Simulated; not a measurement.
NiTe2 (Melonite):

```
Te Ni
1.0
     3.86100    0.00000    0.00000
    -1.93050    3.34372    0.00000
     0.00000    0.00000    5.29700
Te Ni
2 1
Direct
  0.66667 0.33333 0.75000
  0.33333 0.66667 0.25000
  0.00000 0.00000 0.00000
```

```yaml
Program: an electronic-structure code
Task: relaxation of cell and atoms
Functional: BLYP
Dispersion: D4
Potentials_or_basis: built-in PAW
Cutoff: "420 eV (not typed: the program's choice for these potentials)"
k_mesh: 8 × 8 × 5
Occupations: fermi-dirac, width 0.05 eV
Spin: collinear spin, ferromagnetic start
Starting_moments: "[0.0, 0.0, 1.0] μB"
```

At the start: volume 22.79 Å³/atom.

Q: How do energy, volume and symmetry change on relaxing?

A: It ends after 6 steps and the volume is 22.64 Å³/atom (-0.7 %); space group P-3m1 (No. 164, to 0.05 Å); moment 0.00 μB per cell.

Step by step:
```csv
step,energy change (eV),largest force (eV/Å),volume (Å³)
1,0.0000,0.2653,68.38
2,-0.0098,0.0549,67.95
3,-0.0114,0.0257,67.78
4,-0.0125,0.0027,67.82
5,-0.0125,0.0020,67.91
6,-0.0124,0.0020,67.91
```

Final structure:
```xyz
3
Lattice="3.8855 0.0000 0.0000 -1.9428 3.3650 0.0000 0.0000 0.0000 5.1940" Properties=species:S:1:pos:R:3 pbc="T T T"
Te    1.9428    1.1217    3.8595
Te    0.0000    2.2433    1.3345
Ni    0.0000    0.0000    0.0000
```

Caveat: the plane-wave basis is chosen anew once the cell has moved, so the energies of steps on either side of that aren't comparable; pairwise dispersion overbinds metals, which lowers pressure and volume; the PAW data sets come from PBE, with cores solved anew for the run's functional, which leaves a small shift of forces and pressure; the starting moments weren't kept.

Cost: the BLYP+D4 cell relaxation behind this (3 atoms in its input) needed 37 s (wall time) on 2 threads of Intel Xeon 6975P-C (Granite Rapids), with a peak memory of 0.53 GiB. The command was `dft run input.yaml --threads 2 --pin off --max-ram 5632MiB --backend cpu --events-out ev --progress --plain --runs-dir out`. The host was shared, and the program was a development build.
